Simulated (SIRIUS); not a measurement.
Crystal: TiSi.

```xyz
2
Lattice="1.8162 -2.1176 0.0000 1.8162 2.1176 0.0000 0.0000 0.0000 3.8039" Properties=species:S:1:pos:R:3 pbc="T T T"
Ti    1.8162    0.0000    0.0000
Si    0.0000    0.0000    1.9020
```

The cell comes from a database or a generator and needn't be the stable form of this composition.

Base run:

* Program: SIRIUS 7.10.0
* Functional: PW91
* Potentials or basis: PseudoDojo 0.4.1 PBE standard (scalar relativistic)
* Cutoff: 1152 eV
* Density cutoff: 4606 eV
* k mesh: 7 × 7 × 5
* Occupations: fermi-dirac, width 0.05 eV
* Spin: no spin polarisation

Its results: band gap on the k mesh none (metal or under the smearing width); pressure 0.3 GPa.

Question: After a change of settings the same cell gave: band gap on the k mesh none (metal or under the smearing width); pressure -4.9 GPa. Which change was it?
A. functional from PW91 to AM05; libxc names from ["XC_GGA_X_PW91", "XC_GGA_C_PW91"] to ["XC_GGA_X_AM05", "XC_GGA_C_AM05"]
B. functional from PW91 to OPBE; libxc names from ["XC_GGA_X_PW91", "XC_GGA_C_PW91"] to ["XC_GGA_X_OPTX", "XC_GGA_C_PBE"]
C. functional from PW91 to PBE; libxc names from ["XC_GGA_X_PW91", "XC_GGA_C_PW91"] to ["XC_GGA_X_PBE", "XC_GGA_C_PBE"]
D. functional from PW91 to revPBE; libxc names from ["XC_GGA_X_PW91", "XC_GGA_C_PW91"] to ["XC_GGA_X_PBE_R", "XC_GGA_C_PBE"]

Answer: A.

Caveats: the potentials were made for another functional, which shifts forces and pressure.

Timing: 10 timed runs behind this (inputs of 2 atoms) took 29 to 36 s of wall time each (median 30 s), on one thread of Arm Neoverse V2. Among them: PW91 single point, 29 s; PBE single point, 30 s; OPBE single point, 30 s; AM05 single point, 30 s. Each time covers all that its run computed. The hosts were shared with other jobs, which can slow a run.
